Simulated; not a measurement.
## What DFT gives for CuHgSBr

```xyz
16
Lattice="10.1469 0.0000 0.0000 0.0000 9.3103 0.0000 0.0000 0.0000 4.1950" Properties=species:S:1:pos:R:3 pbc="T T T"
Hg    2.5367    2.0806    2.0975
Hg    7.6101    7.2297    2.0975
Br    2.5367    9.1046    0.0000
Br    7.6101    0.2058    0.0000
Hg    5.0734    4.6552    2.0975
Hg    0.0000    4.6552    2.0975
S     4.9233    2.2605    2.0975
S     5.2236    7.0498    2.0975
S     9.9967    7.0498    2.0975
S     0.1502    2.2605    2.0975
Br    2.5367    5.0006    0.0000
Br    7.6101    4.3097    0.0000
Cu    5.8426    1.9216    0.0000
Cu    4.3043    7.3887    0.0000
Cu    0.7691    7.3887    0.0000
Cu    9.3777    1.9216    0.0000
```

Level: PBE, no spin polarisation; 420 eV; 3×3×6 Γ-centred mesh; fermi-dirac occupations (width 0.1 eV); the program, fixed geometry.

(1) Describe some of the short contacts.

(2) Is the cell too large or too small?

(3) What is the band gap?

(4) Which orbitals make up the band edges?

(5) Where is the largest force?

(6) What is the formation energy?

Origin: a database entry at a rescaled volume. Caveats: an odd or shifted mesh can miss the band edges, so this level's true gap may be smaller; no spin-orbit coupling, which can shift this gap by tenths of an eV.

Answers

(1) S–Cu at 2.32 Å: least valence density 0.49 e/Å³ and ELF 0.22 there. Hg–S at 2.39 Å: least valence density 0.64 e/Å³ and ELF 0.51 there. Br–Cu at 2.46 Å: least valence density 0.39 e/Å³ and ELF 0.21 there. These are pseudo-fields; inside the PAW spheres they differ from the all-electron ones.

(2) The pressure is 0.2 GPa (compression positive), so with the atoms held at these fractions the cell is close to zero pressure. The principal stresses -1.2, 0.9, 0.9 GPa differ, so its shape would change too.

(3) The gap on the k mesh is 0.69 eV; the mesh may miss the band edges, so the true gap of this level can be smaller.

(4) Within 0.7 eV of the edges, the states project mainly on Cu d (68 %) and Br p (15 %) below the gap and on Hg s (27 %), S p (25 %) and Cu s (15 %) above it.

(5) The largest is on S8 (and as large on other atoms): 0.61 eV/Å, components (-0.59, 0.15, 0.00). It makes 65° with the line to a nearest neighbour, Cu14 at 2.32 Å.

(6) -0.28 eV an atom against the elements' usual phases (free molecules for gases, crystals otherwise, with no correction for O₂ or N₂), so it is bound against them; other compounds may still compete. Relaxing would lower it.

Cost: the run behind this (16 atoms in its input) took 91 s of wall time on one thread (processor not recorded). The program was a development build.
